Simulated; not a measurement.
# MnIr: single point with PBE

Crystal: MnIr.

```
CELL_PARAMETERS angstrom
2.72590 0.00000 0.00000
0.00000 2.72590 0.00000
0.00000 0.00000 3.64300
ATOMIC_POSITIONS crystal
Ir 0.98584 0.01354 0.99862
Mn 0.50035 0.51040 0.50239
```

The cell isn't the ideal one: atoms moved at random, drawn with an rms of 0.05 Å.

```
Program             : unnamed code
Task                : single point
Functional          : PBE
Potentials or basis : all-electron LAPW, scalar-relativistic
Cutoff              : 288 eV (chosen from the basis error)
Basis error allowed : 0.001 eV/atom
k mesh              : 10 × 10 × 7
Occupations         : fermi-dirac, width 0.05 eV
Spin                : collinear spin, ferromagnetic start
Starting moments    : [0.6, 4.0] μB
```

```json
{"Pressure": "-10.2 GPa", "Largest force": "0.204 eV/Å", "Band gap on the k mesh": "none (metal or under the smearing width)", "Net moment": "1.58 μB per cell", "Absolute moment": "1.97 μB per cell", "Site moments": "Ir -0.15; Mn +1.74 μB"}
```

Forces on the atoms (eV/Å):
```
Ir   0.175 -0.038  0.098
Mn  -0.175  0.038 -0.098
```

Stress tensor (GPa, compression positive):
```
-12.69  -0.03   0.12
 -0.03 -12.73  -0.03
  0.12  -0.03  -5.26
```

Levels at points of the mesh, in eV from the Fermi level:
Spin up:
```tsv
k point	band 26	band 27	band 28	band 29	band 30	band 31	band 32	band 33
(0.00, 0.00, 0.00)	-1.78	-1.03	-0.60	0.83	1.22	1.24	3.09	11.76
(0.00, -0.50, 0.00)	-2.41	-1.82	-1.46	-0.76	-0.55	1.49	3.31	11.48
(-0.50, 0.00, 0.00)	-2.40	-1.85	-1.46	-0.84	-0.49	1.48	3.32	11.47
(-0.50, -0.50, 0.00)	0.45	0.84	1.26	1.26	1.90	1.92	1.94	8.86
```
Spin down:
| k point | band 25 | band 26 | band 27 | band 28 | band 29 | band 30 |
| --- | --- | --- | --- | --- | --- | --- |
| (0.00, 0.00, 0.00) | -2.12 | -0.81 | -0.19 | 1.11 | 2.02 | 2.08 |
| (0.00, -0.50, 0.00) | -1.99 | -1.34 | -0.95 | -0.72 | 0.54 | 0.64 |
| (-0.50, 0.00, 0.00) | -1.97 | -1.31 | -0.96 | -0.76 | 0.53 | 0.65 |
| (-0.50, -0.50, 0.00) | 1.79 | 1.80 | 1.90 | 1.97 | 2.11 | 2.22 |

Run time: 6.6 min on 2 threads of Arm Neoverse V1, with other jobs on the host, peak memory 1.7 GiB.

Caveat: the starting moments weren't kept. The run has no spin-orbit coupling, so splittings on Ir are missing.
